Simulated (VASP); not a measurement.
TaSe2:

```xyz
3
Lattice="3.5098 0.0000 0.0000 -1.7549 3.0396 0.0000 0.0000 0.0000 6.5996" Properties=species:S:1:pos:R:3 pbc="T T T"
Ta    0.0000    0.0000    0.0000
Se    0.0000    2.0264    1.6275
Se    1.7549    1.0132    4.9721
```

The cell is a database's computed one.

```yaml
Program: VASP 6.6.1
Task: relaxation of cell and atoms
Functional: RPBE
Dispersion: D4
Potentials_or_basis: VASP PAW PBE potentials, release 64 (Ta_pv, Se)
Cutoff: 600 eV
k_mesh: 9 × 9 × 4
Occupations: fermi-dirac, width 0.05 eV
Spin: no spin polarisation
```

At the start: pressure -1.4 GPa; volume 23.47 Å³/atom.

Question: How do energy, volume and symmetry change on relaxing?

Answer: Over 10 steps the energy falls by 37.4 meV/atom and the volume is 20.83 Å³/atom (-11.2 %); space group P-3m1 (No. 164, to 0.05 Å).

Step by step:
| step | energy change (eV) | largest force (eV/Å) | pressure (GPa) | volume (Å³) |
| --- | --- | --- | --- | --- |
| 1 | 0.0000 | 0.4031 | -1.36 | 70.41 |
| 2 | -0.0309 | 0.4589 | 0.14 | 68.39 |
| 3 | -0.0378 | 0.5063 | 1.34 | 66.92 |
| 4 | -0.0501 | 0.0672 | -0.66 | 66.93 |
| 5 | -0.0502 | 0.0892 | -0.56 | 66.93 |
| 6 | -0.0607 | 0.0853 | -0.60 | 66.46 |
| 7 | -0.0884 | 0.0712 | -0.58 | 65.04 |
| 8 | -0.1117 | 0.0035 | 0.14 | 62.16 |
| 9 | -0.1122 | 0.0258 | -0.01 | 62.62 |
| 10 | -0.1123 | 0.0198 | 0.02 | 62.50 |

Final structure:
```xyz
3
Lattice="3.4333 0.0000 0.0000 -1.7166 2.9733 0.0000 0.0000 0.0000 6.1225" Properties=species:S:1:pos:R:3 pbc="T T T"
Ta   -1.7166    2.9733    0.0000
Se    0.0000    1.9822    1.6773
Se    1.7166    0.9911    4.4452
```

Caveat: the PAW data sets were made with another functional, which shifts forces and pressure a little.

The RPBE+D4 cell relaxation behind this (3 atoms in its input) needed 2.9 min of wall time on one MPI rank of AMD EPYC 9R45 (Zen 5). Launch command: `mpirun -np 1 vasp_std > vasp.out`. The host was shared, so the time is rough.
